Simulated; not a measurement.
# BaSrO$_{2}$: strain energy, fitted

BaSrO$_{2}$, P4/mmm, a = 3.822 Å, c = 5.399 Å. The structure is a Materials Project entry; whether it is the stable form wasn't checked. The program: PBE, PAW, 420 eV, Γ-centred 8×8×6 mesh on 4 atoms, Gaussian smearing 0.02 eV; no spin polarisation. Series: uniaxial strain along a, with b, c and atoms relaxed; x is the strain in per cent. y is the free energy over the unstrained cell, V0 = 19.721 Å³/atom.

| x (%) | y (meV/atom) |
| --- | --- |
| -4.5 | 14.34 |
| -3.0 | 6.24 |
| -1.5 | 1.53 |
| 0.0 | 0.00 |
| 1.5 | 1.47 |
| 3.0 | 5.67 |
| 4.5 | ? |

Task: Fit y = c2 x² + c3 x³ to the other rows, turn c2 into a modulus, and predict the missing energy.

Result: Least squares on the rows shown. y = 0.6616 x² − 0.01036 x³. In eV per unit strain² c2 is 6.616; this is Young's modulus along the axis (E = ½ Y V0 ε²): 2 × 6.616 × 160.2 / (19.721) = 107 GPa. At x = 4.5 the fit asked for gives 12.45 meV/atom. The run gave 12.45 meV/atom, the same to the digits shown.

Time and hardware: 14 of the runs behind this (inputs of 4 atoms) took 6.5 to 59 s of wall time each (median 23 s), on one thread of Arm Neoverse V1. The hosts were shared, and the program was a development build.
